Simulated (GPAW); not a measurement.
# AlN (P6_3mc) in GPAW: a series of runs, part 2 of 2

GPAW 26.7.0. Earlier steps stand in the parts before.

### Step 4. Relaxation of cell and atoms, MS2

The input, run.py:

```python
from ase.filters import FrechetCellFilter
from ase.io import read, write
from ase.optimize import FIRE
from gpaw import GPAW, PW

atoms = read('POSCAR')

calc = GPAW(mode=PW(800),
            xc='MGGA_X_MS2+GGA_C_REGTPSS',
            kpts={'size': (7, 7, 4), 'gamma': True},
            occupations={'name': 'fermi-dirac', 'width': 0.05},
            nbands=18,
            convergence={'density': 1e-06, 'energy': 1e-06, 'eigenstates': 1e-10},
            maxiter=150,
            txt='gpaw.txt')
atoms.calc = calc
opt = FIRE(FrechetCellFilter(atoms), trajectory='relax.traj', logfile='-')
done = opt.run(fmax=0.02, steps=60)
calc.write('gs.gpw')
write('result.traj', atoms)
print('Converged:', done)
print('Cell:', atoms.cell.cellpar().round(4))
print('Volume:', round(atoms.get_volume(), 4))
print(atoms.get_scaled_positions().round(5))
```

The input, POSCAR:

```
AlN
1.0
    3.1130000000      0.0000000000      0.0000000000
   -1.5565000000      2.6959370820      0.0000000000
    0.0000000000      0.0000000000      4.9810000000
Al N
2 2
Direct
    0.6666666667      0.3333333333      0.5000000000
    0.3333333333      0.6666666667      0.0000000000
    0.6666666667      0.3333333333      0.8800000000
    0.3333333333      0.6666666667      0.3800000000
```

Potentials or basis: GPAW PAW data sets (gpaw-data 1.2.1), pw.

On the command line:

```console
> OMP_NUM_THREADS=1 python run.py
```

gpaw.txt:

```text
__  _  _
 | _ |_)|_||  |
 |__||  | ||/\| - 26.7.0

Input parameters:
  mode=PW(ecut=800.0),
  convergence={'density': 1e-06, 'energy': 1e-06, 'eigenstates': 1e-10},
  kpts=MonkhorstPack(size=(7, 7, 4), gamma=True),
  maxiter=150,
  nbands=18,
  occupations=Occupations(name='fermi-dirac', width=0.05),
  xc=XC(name='MGGA_X_MS2+GGA_C_REGTPSS')

Diagonalizing LCAO Hamiltonian
Converting LCAO to pw mode

           N

           Al
        N

        Al

Atoms  # Å, Bohr magnetons
|   | symbol |         x |        y |        z |    initial magnetic moments |
|---|--------|-----------|----------|----------|-----------------------------|
| 0 |     Al |  1.556500 | 0.898646 | 2.490500 | ( 0.0000,  0.0000,  0.0000) |
| 1 |     Al | -0.000000 | 1.797291 | 0.000000 | ( 0.0000,  0.0000,  0.0000) |
| 2 |      N |  1.556500 | 0.898646 | 4.383280 | ( 0.0000,  0.0000,  0.0000) |
| 3 |      N | -0.000000 | 1.797291 | 1.892780 | ( 0.0000,  0.0000,  0.0000) |

Unit cell  # Å
| periodic |         x |        y |        z |  lengths |     angles |
|----------|-----------|----------|----------|----------|------------|
|      yes |  3.113000 | 0.000000 | 0.000000 | 3.113000 |  90.000000 |
|      yes | -1.556500 | 2.695937 | 0.000000 | 3.113000 |  90.000000 |
|      yes |  0.000000 | 0.000000 | 4.981000 | 4.981000 | 120.000000 |

Number of symmetries: 6
Symmetry operations  # r_c * U_cc + t_c -> r_c
|   | kind |            matrix            |
|---|------|------------------------------|
| 0 |  σ   |  1, 1, 0,  0,-1, 0,  0, 0, 1 |
| 1 |  E   |  1, 0, 0,  0, 1, 0,  0, 0, 1 |
| 2 |  C3  |  0, 1, 0, -1,-1, 0,  0, 0, 1 |
| 3 |  σ   |  0,-1, 0, -1, 0, 0,  0, 0, 1 |
| 4 |  σ   | -1, 0, 0,  1, 1, 0,  0, 0, 1 |
| 5 |  C3  | -1,-1, 0,  1, 0, 0,  0, 0, 1 |
[... 188 lines left out ...]
Gap: 4.586 eV
Transition (v -> c):
  (s=0, k=0, n=7, [0.00, 0.00, 0.00]) -> (s=0, k=0, n=8, [0.00, 0.00, 0.00])
No difference between direct/indirect transitions

Stress tensor  # eV/Ang^3
[... 1238 lines left out ...]
|  0.00000 |  0.00000 |  0.03573 |  # Al   1
|  0.00000 |  0.00000 | -0.03639 |  # N    2
| -0.00000 |  0.00000 | -0.03598 |  # N    3

Interpolating wave functions to new cell
[... 8 lines left out ...]
Atoms  # Å, Bohr magnetons
|   | symbol |         x |        y |         z |    initial magnetic moments |
|---|--------|-----------|----------|-----------|-----------------------------|
| 0 |     Al |  1.555485 | 0.898060 |  2.487810 | ( 0.0000,  0.0000,  0.0000) |
| 1 |     Al | -0.000000 | 1.796119 | -0.004708 | ( 0.0000,  0.0000,  0.0000) |
| 2 |      N |  1.555485 | 0.898060 |  4.391713 | ( 0.0000,  0.0000,  0.0000) |
| 3 |      N | -0.000000 | 1.796119 |  1.899147 | ( 0.0000,  0.0000,  0.0000) |

Unit cell  # Å
| periodic |         x |        y |         z |  lengths |     angles |
|----------|-----------|----------|-----------|----------|------------|
|      yes |  3.110970 | 0.000000 |  0.000000 | 3.110970 |  90.000000 |
|      yes | -1.555485 | 2.694179 | -0.000000 | 3.110970 |  90.000000 |
|      yes |  0.000000 | 0.000000 |  4.985221 | 4.985221 | 120.000000 |

Number of symmetries: 6
Symmetry operations  # r_c * U_cc + t_c -> r_c
|   | kind |            matrix            |
|---|------|------------------------------|
| 0 |  σ   |  1, 1, 0,  0,-1, 0,  0, 0, 1 |
| 1 |  E   |  1, 0, 0,  0, 1, 0,  0, 0, 1 |
| 2 |  C3  |  0, 1, 0, -1,-1, 0,  0, 0, 1 |
| 3 |  σ   |  0,-1, 0, -1, 0, 0,  0, 0, 1 |
| 4 |  σ   | -1, 0, 0,  1, 1, 0,  0, 0, 1 |
| 5 |  C3  | -1,-1, 0,  1, 0, 0,  0, 0, 1 |
[... 191 lines left out ...]
Gap: 4.562 eV
Transition (v -> c):
  (s=0, k=0, n=7, [0.00, 0.00, 0.00]) -> (s=0, k=0, n=8, [0.00, 0.00, 0.00])
No difference between direct/indirect transitions

Stress tensor  # eV/Ang^3
|         x |        y |         z |
|-----------|----------|-----------|
|  0.000268 | 0.000000 | -0.000000 |
|  0.000000 | 0.000268 |  0.000000 |
| -0.000000 | 0.000000 |  0.000624 |

Forces  # eV/Ang
|       x |        y |        z |
|---------|----------|----------|
| 0.00000 | -0.00000 |  0.02807 |  # Al   0
| 0.00000 |  0.00000 |  0.02743 |  # Al   1
| 0.00000 |  0.00000 | -0.02788 |  # N    2
| 0.00000 |  0.00000 | -0.02766 |  # N    3

Interpolating wave functions to new cell
[... 8 lines left out ...]
Atoms  # Å, Bohr magnetons
|   | symbol |         x |        y |         z |    initial magnetic moments |
|---|--------|-----------|----------|-----------|-----------------------------|
| 0 |     Al |  1.555480 | 0.898057 |  2.488121 | ( 0.0000,  0.0000,  0.0000) |
| 1 |     Al | -0.000000 | 1.796114 | -0.004334 | ( 0.0000,  0.0000,  0.0000) |
| 2 |      N |  1.555480 | 0.898057 |  4.391203 | ( 0.0000,  0.0000,  0.0000) |
| 3 |      N | -0.000000 | 1.796114 |  1.898714 | ( 0.0000,  0.0000,  0.0000) |

Unit cell  # Å
| periodic |         x |         y |        z |  lengths |     angles |
|----------|-----------|-----------|----------|----------|------------|
|      yes |  3.110960 |  0.000000 | 0.000000 | 3.110960 |  90.000000 |
|      yes | -1.555480 |  2.694171 | 0.000000 | 3.110960 |  90.000000 |
|      yes |  0.000000 | -0.000000 | 4.985075 | 4.985075 | 120.000000 |

Number of symmetries: 6
Symmetry operations  # r_c * U_cc + t_c -> r_c
|   | kind |            matrix            |
|---|------|------------------------------|
| 0 |  σ   |  1, 1, 0,  0,-1, 0,  0, 0, 1 |
| 1 |  E   |  1, 0, 0,  0, 1, 0,  0, 0, 1 |
| 2 |  C3  |  0, 1, 0, -1,-1, 0,  0, 0, 1 |
| 3 |  σ   |  0,-1, 0, -1, 0, 0,  0, 0, 1 |
| 4 |  σ   | -1, 0, 0,  1, 1, 0,  0, 0, 1 |
| 5 |  C3  | -1,-1, 0,  1, 0, 0,  0, 0, 1 |
[... 203 lines left out ...]
Forces  # eV/Ang
|        x |       y |        z |
|----------|---------|----------|
|  0.00000 | 0.00000 |  0.01759 |  # Al   0
| -0.00000 | 0.00000 |  0.01727 |  # Al   1
| -0.00000 | 0.00000 | -0.01747 |  # N    2
|  0.00000 | 0.00000 | -0.01745 |  # N    3

# Writing to gs.gpw (mode='')
```

stdout:

```text
Step          Energy          fmax
FIRE:    0      -41.837783        0.120449
FIRE:    1      -41.838347        0.083114
FIRE:    2      -41.838811        0.021360
FIRE:    3      -41.838645        0.045859
FIRE:    4      -41.838665        0.042727
FIRE:    5      -41.838701        0.036665
FIRE:    6      -41.838741        0.028094
FIRE:    7      -41.838764        0.017608
Converged: True
Cell: [  3.111    3.111    4.9851  90.      90.     120.    ]
Volume: 41.7822
[[0.66667 0.33333 0.49911]
 [0.33333 0.66667 0.99913]
 [0.66667 0.33333 0.88087]
 [0.33333 0.66667 0.38088]]
```

Results:

```yaml
Free_energy: -41.8388 eV
Relaxed_volume: 10.45 Å³/atom
Relaxed_cell: a = 3.111 Å, b = 3.111 Å, c = 4.985 Å, α = 90.00°, β = 90.00°, γ = 120.00°
Space_group_after_relaxing_to_0.05_Å: P6_3mc (No. 186)
Energy_gained_by_relaxing: 0.2 meV/atom
Ionic_steps: 8
Pressure_after_relaxing: -0.1 GPa
Largest_force_after_relaxing: 0.018 eV/Å
Band_gap_on_the_k_mesh: 4.56 eV, direct
```

Forces in eV/Å, atoms in the order of the input:
```
Al   0.000  0.000  0.018
Al   0.000  0.000  0.017
N    0.000  0.000 -0.017
N    0.000  0.000 -0.017
```

Step by step:
```tsv
step	energy change (eV)	largest force (eV/Å)	pressure (GPa)	volume (Å³)
1	0.0000	0.1204	-0.13	41.80
2	-0.0006	0.0831	-0.13	41.80
3	-0.0010	0.0211	-0.11	41.79
4	-0.0009	0.0458	-0.08	41.79
5	-0.0009	0.0427	-0.07	41.79
6	-0.0009	0.0366	-0.07	41.78
7	-0.0010	0.0281	-0.06	41.78
8	-0.0010	0.0176	-0.05	41.78
```

Final structure:
```
Al N
1.0
     3.11096    0.00000    0.00000
    -1.55548    2.69417    0.00000
     0.00000    0.00000    4.98508
Al N
2 2
Direct
  0.66667 0.33333 0.49911
  0.33333 0.66667 0.99913
  0.66667 0.33333 0.88087
  0.33333 0.66667 0.38088
```

Levels at points of the mesh, in eV from the valence-band top:
```tsv
k point	band 4	band 5	band 6	band 7	band 8	band 9	band 10	band 11	band 12	band 13
(0.00, 0.00, 0.00)	-0.89	-0.89	-0.22	-0.22	0.00	4.56	7.22	11.20	11.80	11.81
(0.00, 0.00, 0.50)	-3.40	-0.57	-0.57	-0.57	-0.57	6.95	6.95	10.93	10.93	12.15
```

Caveat: the real-space grid changes only in steps as the cell moves; the PAW data sets were made with another functional, which shifts forces and pressure a little.

### Step 5. Summary

| task | level | potentials or basis | cell | k mesh | cutoff (eV) | maxiter | optimizer | fmax | max steps | eigensolver | gap on the mesh (eV) | pressure (GPa) | relaxed volume (Å³/atom) | largest force (eV/Å) |
| --- | --- | --- | --- | --- | --- | --- | --- | --- | --- | --- | --- | --- | --- | --- |
| relaxation of cell and atoms | RPBE | the program's PAW data sets (release 1.2.1) made for this functional, pw | relaxed | 7 × 7 × 4 | 800 | 150 | BFGS | 0.01 eV/Å | 40 | - | 3.88 | 0.1 | 10.88 | - |
| single point | BLYP | PAW data sets generated in the run's folder for this functional, pw | as given | 8 × 8 × 5 | 600 | 80 | - | - | - | davidson niter=2 | 4.53 | 0.4 | - | 0.12 |
| relaxation of cell and atoms | MS2 | GPAW PAW data sets (gpaw-data 1.2.1), pw | relaxed | 7 × 7 × 4 | 800 | 150 | FIRE | 0.02 eV/Å | 60 | - | 4.56 | -0.1 | 10.45 | 0.02 |

Alike in all rows: no spin polarisation; smearing fermi-dirac 0.05 eV.

Caveats: the real-space grid changes only in steps as the cell moves (some runs); the cutoff is short for stress and forces, so pressures can be off by a GPa or more (some runs); the PAW data sets were made with another functional, which shifts forces and pressure a little (some runs).

Absolute energies hang on the potentials; compare differences alone.

### Step 6. Comparison with measurements

Step 3. Measured gap of AlN: 6.0343 eV (an exciton energy, a little under the gap; 0 K; quoted in “Structural and optical properties of self-assembled AlN nanowires grown on SiO2/Si substrates by molecular beam epitaxy”, 2024, arxiv:2402.00216). This calculation gives 4.53 eV (-1.50 eV). 2 values of this kind are on record (6.034 to 6.0343 eV); this one was drawn at random. The value is that of BLYP, without temperature or zero-point motion. Semilocal functionals fall short of measured gaps as a rule.
